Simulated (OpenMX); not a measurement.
# BaTiO3 (P4mm) in OpenMX: a series of runs

Runs on BaTiO3. Level: PBE. Tasks: band structure.

All numbers are computed with OpenMX 3.8.5; they aren't measurements. Logs are shortened: lines on timing, memory, paths and dates and some standing lists are left out, and cuts for length are marked.

**1. The structure**

It takes space group P4mm (No. 99, tetragonal). Conventional cell: a = 4.000 Å, b = 4.000 Å, c = 4.018 Å, α = 90.00°, β = 90.00°, γ = 90.00°. Ba (site symmetry 4mm) is surrounded by 12 O at 2.79 to 2.88 Å. Ti (site symmetry 4mm) is surrounded by 6 O at 1.89 to 2.13 Å. Around O (site symmetry 2mm) lie 2 Ti at 2.00 Å. Around O (site symmetry 4mm) lie 2 Ti at 1.89 to 2.13 Å.

**2. Band structure, PBE, non-collinear spin, zero start**

Input file BaTiO3.dat:

```
System.CurrrentDirectory             ./
System.Name                          BaTiO3
DATA.PATH                            ./DFT_DATA13
level.of.stdout                      1
level.of.fileout                     0
Species.Number                       3
<Definition.of.Atomic.Species
  Ba  Ba10.0-s3p2d2          Ba_PBE13
  Ti  Ti7.0-s3p2d2           Ti_PBE13
  O   O6.0-s2p2d1            O_PBE13
Definition.of.Atomic.Species>

Atoms.Number                         5
Atoms.SpeciesAndCoordinates.Unit     FRAC
<Atoms.SpeciesAndCoordinates
    1  Ba    0.0000000000    0.0000000000    0.0000000000   5.000  5.000     0.00    0.00    0.00    0.00  0  off
    2  Ti    0.5000000000    0.5000000000    0.4900000000   6.000  6.000     0.00    0.00    0.00    0.00  0  off
    3  O     0.0000000000    0.5000000000    0.5170000000   3.000  3.000     0.00    0.00    0.00    0.00  0  off
    4  O     0.5000000000    0.0000000000    0.5170000000   3.000  3.000     0.00    0.00    0.00    0.00  0  off
    5  O     0.5000000000    0.5000000000    0.0190000000   3.000  3.000     0.00    0.00    0.00    0.00  0  off
Atoms.SpeciesAndCoordinates>

Atoms.UnitVectors.Unit               Ang
<Atoms.UnitVectors
     3.9998000000    0.0000000000    0.0000000000
     0.0000000000    3.9998000000    0.0000000000
     0.0000000000    0.0000000000    4.0180000000
Atoms.UnitVectors>

scf.XcType                           GGA-PBE
scf.SpinPolarization                 nc
scf.ElectronicTemperature            580.226
scf.energycutoff                     400.0
scf.maxIter                          160
scf.EigenvalueSolver                 band
scf.Kgrid                            5 5 5
scf.Mixing.Type                      rmm-diisk
scf.Init.Mixing.Weight               0.01
scf.Min.Mixing.Weight                0.001
scf.Max.Mixing.Weight                0.2
scf.Mixing.History                   40
scf.Mixing.StartPulay                15
scf.criterion                        1.0e-7
MD.Type                              nomd
Band.dispersion                      on
Band.Nkpath                          9
<Band.kpath
    6   0.000000  0.000000  0.000000    0.000000  0.500000  0.000000  G X
    6   0.000000  0.500000  0.000000    0.500000  0.500000  0.000000  X M
    9   0.500000  0.500000  0.000000    0.000000  0.000000  0.000000  M G
    6   0.000000  0.000000  0.000000    0.000000  0.000000  0.500000  G Z
    6   0.000000  0.000000  0.500000    0.000000  0.500000  0.500000  Z R
    6   0.000000  0.500000  0.500000    0.500000  0.500000  0.500000  R A
    9   0.500000  0.500000  0.500000    0.000000  0.000000  0.500000  A Z
    6   0.000000  0.500000  0.000000    0.000000  0.500000  0.500000  X R
    6   0.500000  0.500000  0.000000    0.500000  0.500000  0.500000  M A
Band.kpath>
```

Potentials or basis: OpenMX 2013 PBE set, Ba10.0-s3p2d2, Ti7.0-s3p2d2, O6.0-s2p2d1, grid cutoff 400 Ry.

The run is started by

```sh
$ openmx BaTiO3.dat -nt 1 > BaTiO3.std
```

BaTiO3.out:

```text
Required cutoff energy (Ryd) for 3D-grids = 400.0000
      Used cutoff energy (Ryd) for 3D-grids = 398.0228, 398.0228, 394.4252
  Num. of grids of a-, b-, and c-axes = 48, 48, 48

  Num.Grid1.    48
  Num.Grid2.    48
  Num.Grid3.    48

  Cell_Volume =    433.793451690515 (Bohr^3)
  GridVol     =      0.003922466830 (Bohr^3)
  Cell vectors (bohr) of the grid cell (gtv)
    gtv_a =  0.157469291857,  0.000000000000,  0.000000000000
    gtv_b =  0.000000000000,  0.157469291857,  0.000000000000
    gtv_c =  0.000000000000,  0.000000000000,  0.158185812961
    |gtv_a| =  0.157469291857
    |gtv_b| =  0.157469291857
    |gtv_c| =  0.158185812961

***********************************************************

***********************************************************
                  SCF history at MD= 1
***********************************************************

   SCF=   1  NormRD=  1.000000000000  Uele= -35.304064539823
   SCF=   2  NormRD=  6.945085048227  Uele= -35.279768352265
   SCF=   3  NormRD=  6.924725043818  Uele= -35.277457592124
   SCF=   4  NormRD=  3.120489319620  Uele= -34.927243235341
   SCF=   5  NormRD=  1.042889324395  Uele= -34.780971979134
   SCF=   6  NormRD=  0.822485023268  Uele= -34.674404321161
   SCF=   7  NormRD=  0.666180190919  Uele= -34.594586304933
   SCF=   8  NormRD=  0.540734821289  Uele= -34.541471985612
   SCF=   9  NormRD=  0.438479004401  Uele= -34.504986949087
   SCF=  10  NormRD=  0.355049792483  Uele= -34.479176156876
   SCF=  11  NormRD=  0.287099533370  Uele= -34.460391628838
   SCF=  12  NormRD=  0.231893648640  Uele= -34.446368011921
   SCF=  13  NormRD=  0.187146484423  Uele= -34.435670086196
   SCF=  14  NormRD=  0.150945564070  Uele= -34.427365698910
   SCF=  15  NormRD=  0.070263903478  Uele= -34.420831790036
   SCF=  16  NormRD=  0.001332346453  Uele= -34.395032055347
   SCF=  17  NormRD=  0.000631723457  Uele= -34.393497817690
   SCF=  18  NormRD=  0.001195223679  Uele= -34.393914720003
   SCF=  19  NormRD=  0.000131434435  Uele= -34.393801310493
   SCF=  20  NormRD=  0.000027006261  Uele= -34.393791328704
   SCF=  21  NormRD=  0.000024491029  Uele= -34.393793916000
   SCF=  22  NormRD=  0.000002154080  Uele= -34.393799208604
   SCF=  23  NormRD=  0.000000637001  Uele= -34.393799287991

***********************************************************
        Total energy (Hartree) at MD = 1
***********************************************************

  Uele.        -34.393799287991

  Ukin.         65.173350835497
  UH0.       -2606.734469415066
  UH1.           0.087479046970
[... 305 lines left out ...]
  py          0    1.017983012  1.017983012   2.035966023   0.000000000    90.0000    0.0000
  pz          0    1.018240337  1.018240337   2.036480675   0.000000000    90.0000    0.0000
   sum over m      3.054206361  3.054206361   6.108412722   0.000000000
  px          1    0.014077253  0.014077253   0.028154506   0.000000000    90.0000    0.0000
  py          1    0.014077253  0.014077253   0.028154506   0.000000000    90.0000    0.0000
  pz          1    0.014408767  0.014408767   0.028817535   0.000000000    90.0000    0.0000
[... 106 lines left out ...]
   sum over m      2.331459029  2.331459029   4.662918057   0.000000000
  px          1    0.005824509  0.005824509   0.011649019   0.000000000    90.0000    0.0000
  py          1    0.005824509  0.005824509   0.011649019   0.000000000    90.0000    0.0000
  pz          1    0.011398564  0.011398564   0.022797128   0.000000000    90.0000    0.0000
   sum over m      0.023047583  0.023047583   0.046095165   0.000000000
   sum over m+mul  2.354506611  2.354506611   4.709013223   0.000000000
  d3z^2-r^2   0    0.000947381  0.000947381   0.001894762   0.000000000    90.0000    0.0000
  dx^2-y^2    0   -0.000654325 -0.000654325  -0.001308651   0.000000000    90.0000    0.0000
  dxy         0   -0.000823336 -0.000823336  -0.001646671   0.000000000    90.0000    0.0000
  dxz         0    0.000146126  0.000146126   0.000292253   0.000000000    90.0000    0.0000
  dyz         0    0.000146126  0.000146126   0.000292253   0.000000000    90.0000    0.0000
   sum over m     -0.000238027 -0.000238027  -0.000476055   0.000000000
   sum over m+mul -0.000238027 -0.000238027  -0.000476055   0.000000000

***********************************************************
                     Orbital moments
***********************************************************

   Total Orbital Moment (muB)   0.000000090   Angles  (Deg) 90.000005210  44.999996853

          Orbital moment (muB)   theta (Deg)  phi (Deg)
    1   Ba   0.00000            90.00216  225.00068
    2   Ti   0.00000            89.99998   45.00000
    3    O   0.00000            90.00000   92.51625
    4    O   0.00000            90.00000   -2.51624
    5    O   0.00000            90.00162  224.99954

  Decomposed Orbital Moments

    1   Ba         Orbital Moment(muB)    Angles (Deg)
            multiple
  s           0    0.000000000           90.0000    0.0000
   sum over m      0.000000000           90.0000    0.0000
  s           1    0.000000000           90.0000    0.0000
   sum over m      0.000000000           90.0000    0.0000
  s           2    0.000000000           90.0000    0.0000
   sum over m      0.000000000           90.0000    0.0000
  px          0    0.000000001           90.0003  -90.0000
  py          0    0.000000001           90.0003  180.0000
  pz          0    0.000000001           90.0000  225.0000
   sum over m      0.000000002           90.0002  225.0000
  px          1    0.000000002           89.9999   90.0000
  py          1    0.000000002           89.9999   -0.0000
  pz          1    0.000000002           90.0000   45.0000
   sum over m      0.000000005           90.0000   45.0000
[... 91 lines left out ...]
  py          0    0.000000000           90.0005   -0.0000
  pz          0    0.000000000           90.0000   45.0001
   sum over m      0.000000000           90.0003   45.0001
  px          1    0.000000000           90.0002   90.0000
  py          1    0.000000000           90.0002    0.0000
  pz          1    0.000000000           90.0000   45.0000
   sum over m      0.000000000           90.0001   45.0000
  d3z^2-r^2   0    0.000000000           90.0000  225.0000
  dx^2-y^2    0    0.000000000           90.0001  225.0000
  dxy         0    0.000000000           90.0280   45.0005
  dxz         0    0.000000000           90.0000  -89.9557
  dyz         0    0.000000000           90.0000  179.9557
   sum over m      0.000000001           90.0000  225.0000

***********************************************************
       xyz-coordinates (Ang) and forces (Hartree/Bohr)
***********************************************************

<coordinates.forces
  5
    1    Ba     0.00000   0.00000   0.00000   0.000000000068 -0.000000000000  0.001378103060
    2    Ti     1.99990   1.99990   1.96882   0.000000001172 -0.000000000001 -0.008686540223
    3     O     0.00000   1.99990   2.07731  -0.000000000435 -0.000000000000  0.000378024068
    4     O     1.99990   0.00000   2.07731  -0.000000000142  0.000000000000  0.000378024068
    5     O     1.99990   1.99990   0.07634  -0.000000000662  0.000000000001  0.006293452094
coordinates.forces>

***********************************************************
       Fractional coordinates of the final structure
***********************************************************

     1     Ba     0.00000000000000   0.00000000000000   0.00000000000000
     2     Ti     0.50000000000000   0.50000000000000   0.49000000000000
     3      O     0.00000000000000   0.50000000000000   0.51700000000000
     4      O     0.50000000000000   0.00000000000000   0.51700000000000
     5      O     0.50000000000000   0.50000000000000   0.01900000000000
```

Wall time 16 min (1 thread of Arm Neoverse V1, shared host); peak memory 2.5 GiB.

Results:

```
Free energy             : -3686.2708 eV
Largest force           : 0.447 eV/Å
Band gap on the k mesh  : 1.55 eV, indirect (least direct gap 1.77 eV)
Band gap along the path : 1.41 eV, indirect (least direct gap 1.77 eV)
Net moment              : 0.00 μB per cell
Mulliken charges        : Ba +1.35; Ti +0.08; O -0.48 e
```

Forces in eV/Å, atoms in the order of the input:
```
Ba   0.000  0.000  0.071
Ti   0.000  0.000 -0.447
O    0.000  0.000  0.019
O    0.000  0.000  0.019
O    0.000  0.000  0.324
```

Levels at the corners of the path, in eV from the valence-band top:
```
point  band 38  band 39  band 40  band 41  band 42  band 43
    Γ    -0.36    -0.36    -0.36     1.41     1.41     1.70
    X    -1.06    -0.95    -0.95     1.88     1.88     3.35
    M    -0.94    -0.24    -0.24     3.28     3.28     3.28
    Γ    -0.36    -0.36    -0.36     1.41     1.41     1.70
    Z    -0.79    -0.79    -0.79     1.65     1.65     3.42
    R    -0.83    -0.32    -0.32     3.25     3.25     3.30
    A    -0.08     0.00     0.00     3.98     3.98     3.98
  Z|X    -0.79    -0.79    -0.79     1.65     1.65     3.42
  R|M    -0.83    -0.32    -0.32     3.25     3.25     3.30
    A    -0.08     0.00     0.00     3.98     3.98     3.98
```

Caveat: Mulliken charges move with the basis; spin-orbit coupling is left out, which moves the levels of the heavy elements; the mesh misses the band edges, which the band path finds closer together; the basis of atomic orbitals isn't converged, which shifts pressures, moduli and gaps.

**3. Band structure, PBE, non-collinear spin, zero start, spin-orbit coupling**

BaTiO3.dat, as its differences from that of step 2:

```diff
@@ -31,2 +31,3 @@
 scf.SpinPolarization                 nc
+scf.SpinOrbit.Coupling               on
 scf.ElectronicTemperature            580.226
```

Potentials or basis: OpenMX 2013 PBE set, Ba10.0-s3p2d2, Ti7.0-s3p2d2, O6.0-s2p2d1, grid cutoff 400 Ry.

The run is started by

```sh
$ openmx BaTiO3.dat -nt 1 > BaTiO3.std
```

Wall time 18 min (1 thread of Arm Neoverse V1, shared host); peak memory 2.5 GiB.

Results (log left out):

```
Largest force           : 0.447 eV/Å
Band gap on the k mesh  : 1.55 eV, indirect (least direct gap 1.72 eV)
Band gap along the path : 1.41 eV, indirect (least direct gap 1.72 eV)
Net moment              : 0.00 μB per cell
Mulliken charges        : Ba +1.34; Ti +0.10; O -0.48 e
```

Forces on the atoms (eV/Å):
```
Ba   0.000  0.000  0.069
Ti   0.000  0.000 -0.447
O    0.000  0.000  0.021
O    0.000  0.000  0.021
O    0.000  0.000  0.323
```

Levels at the corners of the path, in eV from the valence-band top:
```tsv
point	band 37	band 38	band 39	band 40	band 41	band 42	band 43	band 44
Γ	-0.34	-0.34	-0.31	-0.31	1.41	1.41	1.68	1.68
X	-1.07	-1.07	-0.95	-0.95	1.88	1.88	3.35	3.35
M	-0.85	-0.85	-0.24	-0.24	3.27	3.27	3.29	3.29
Γ	-0.34	-0.34	-0.31	-0.31	1.41	1.41	1.68	1.68
Z	-0.81	-0.81	-0.78	-0.78	1.65	1.65	3.40	3.40
R	-0.76	-0.76	-0.32	-0.32	3.25	3.25	3.30	3.30
A	-0.08	-0.08	0.00	0.00	3.98	3.98	3.98	3.98
Z|X	-0.81	-0.81	-0.78	-0.78	1.65	1.65	3.40	3.40
R|M	-0.76	-0.76	-0.32	-0.32	3.25	3.25	3.30	3.30
A	-0.08	-0.08	0.00	0.00	3.98	3.98	3.98	3.98
```

Caveat: Mulliken charges move with the basis; total energies with and without spin-orbit coupling shouldn't be compared in this program; the mesh misses the band edges, which the band path finds closer together; the basis of atomic orbitals isn't converged, which shifts pressures, moduli and gaps. PBE gaps usually lie below the measured ones, often by a third to a half.

**4. Band structure, PBE**

This run uses another cell than the first one, of 11.85 Å³/atom, 0.922 times its volume.

Input file BaTiO3.dat:

```
System.CurrrentDirectory             ./
System.Name                          BaTiO3
DATA.PATH                            ./DFT_DATA13
level.of.stdout                      1
level.of.fileout                     0
Species.Number                       3
<Definition.of.Atomic.Species
  Ba  Ba10.0-s3p2d2          Ba_PBE13
  Ti  Ti7.0-s3p2d2           Ti_PBE13
  O   O6.0-s2p2d1            O_PBE13
Definition.of.Atomic.Species>

Atoms.Number                         5
Atoms.SpeciesAndCoordinates.Unit     FRAC
<Atoms.SpeciesAndCoordinates
    1  Ba    0.0000000000    0.0000000000    0.0000000000   5.000  5.000
    2  Ti    0.5000000000    0.5000000000    0.4900000000   6.000  6.000
    3  O     0.0000000000    0.5000000000    0.5170000000   3.000  3.000
    4  O     0.5000000000    0.0000000000    0.5170000000   3.000  3.000
    5  O     0.5000000000    0.5000000000    0.0190000000   3.000  3.000
Atoms.SpeciesAndCoordinates>

Atoms.UnitVectors.Unit               Ang
<Atoms.UnitVectors
     3.8398080000    0.0000000000    0.0000000000
     0.0000000000    3.8398080000    0.0000000000
     0.0000000000    0.0000000000    4.0180000000
Atoms.UnitVectors>

scf.XcType                           GGA-PBE
scf.SpinPolarization                 off
scf.ElectronicTemperature            580.226
scf.energycutoff                     400.0
scf.maxIter                          100
scf.EigenvalueSolver                 band
scf.Kgrid                            5 5 5
scf.Mixing.Type                      rmm-diisk
scf.Init.Mixing.Weight               0.05
scf.Min.Mixing.Weight                0.001
scf.Max.Mixing.Weight                0.3
scf.Mixing.History                   25
scf.Mixing.StartPulay                8
scf.criterion                        1.0e-8
scf.stress.tensor                    on
MD.Type                              nomd
Band.dispersion                      on
Band.Nkpath                          9
<Band.kpath
    6   0.000000  0.000000  0.000000    0.000000  0.500000  0.000000  G X
    6   0.000000  0.500000  0.000000    0.500000  0.500000  0.000000  X M
    9   0.500000  0.500000  0.000000    0.000000  0.000000  0.000000  M G
    6   0.000000  0.000000  0.000000    0.000000  0.000000  0.500000  G Z
    6   0.000000  0.000000  0.500000    0.000000  0.500000  0.500000  Z R
    6   0.000000  0.500000  0.500000    0.500000  0.500000  0.500000  R A
    9   0.500000  0.500000  0.500000    0.000000  0.000000  0.500000  A Z
    6   0.000000  0.500000  0.000000    0.000000  0.500000  0.500000  X R
    6   0.500000  0.500000  0.000000    0.500000  0.500000  0.500000  M A
Band.kpath>
```

The run is started by

```sh
$ openmx BaTiO3.dat -nt 1 > BaTiO3.std
```

Run time: 12 min. Hardware: 1 thread of Intel Xeon 6975P-C (Granite Rapids), shared host; peak memory 1.9 GiB.

Results (log left out):

- Free energy: -3685.8335 eV
- Pressure: 22.2 GPa
- Largest force: 0.449 eV/Å
- Band gap on the k mesh: 1.79 eV, indirect (least direct gap 1.92 eV)
- Band gap along the path: 1.61 eV, indirect (least direct gap 1.92 eV)
- Mulliken charges: Ba +1.37; Ti +0.07; O -0.47, -0.49 e

Forces on the atoms (eV/Å):
```
Ba   0.000  0.000  0.101
Ti   0.000  0.000 -0.449
O    0.000  0.000  0.116
O    0.000  0.000  0.116
O    0.000  0.000  0.122
```

Levels at the corners of the path, in eV from the valence-band top:
```csv
point,band 18,band 19,band 20,band 21,band 22,band 23
Γ,-0.40,-0.32,-0.32,1.61,1.85,1.85
X,-2.02,-1.13,-0.95,2.10,3.96,3.96
M,-0.64,-0.64,-0.21,3.82,3.82,4.27
Γ,-0.40,-0.32,-0.32,1.61,1.85,1.85
Z,-1.90,-0.76,-0.76,1.88,3.65,3.65
R,-0.94,-0.90,-0.46,3.49,3.82,4.04
A,-0.12,-0.12,0.00,4.46,4.46,4.68
Z|X,-1.90,-0.76,-0.76,1.88,3.65,3.65
R|M,-0.94,-0.90,-0.46,3.49,3.82,4.04
A,-0.12,-0.12,0.00,4.46,4.46,4.68
```

Caveat: Mulliken charges move with the basis; spin-orbit coupling is left out, which moves the levels of the heavy elements; the mesh misses the band edges, which the band path finds closer together; the basis of atomic orbitals isn't converged, which shifts pressures, moduli and gaps.

**5. Overview**

| spin | cell | SCF threshold | max SCF cycles | gap on the mesh (eV) | moment (μB) | largest force (eV/Å) |
| --- | --- | --- | --- | --- | --- | --- |
| non-collinear, zero start | P4mm, 12.86 Å³/atom | 1e-07 Ha | 160 | 1.55 | 0.00 | 0.45 |
| non-collinear, zero start, SOC | P4mm, 12.86 Å³/atom | 1e-07 Ha | 160 | 1.55 | 0.00 | 0.45 |
| off | P4mm, 11.85 Å³/atom | 1e-08 Ha | 100 | 1.79 | - | 0.45 |

Alike in all rows: task band structure; level PBE; potentials or basis OpenMX 2013 PBE set, Ba10.0-s3p2d2, Ti7.0-s3p2d2, O6.0-s2p2d1, grid cutoff 400 Ry; k mesh 5 × 5 × 5; smearing fermi-dirac 0.05 eV.

Caveats: the mesh misses the band edges, which the band path finds closer together; the basis of atomic orbitals isn't converged, which shifts pressures, moduli and gaps; spin-orbit coupling is left out, which moves the levels of the heavy elements (some runs); total energies with and without spin-orbit coupling shouldn't be compared in this program (some runs).

Absolute energies hang on the potentials; compare differences alone.
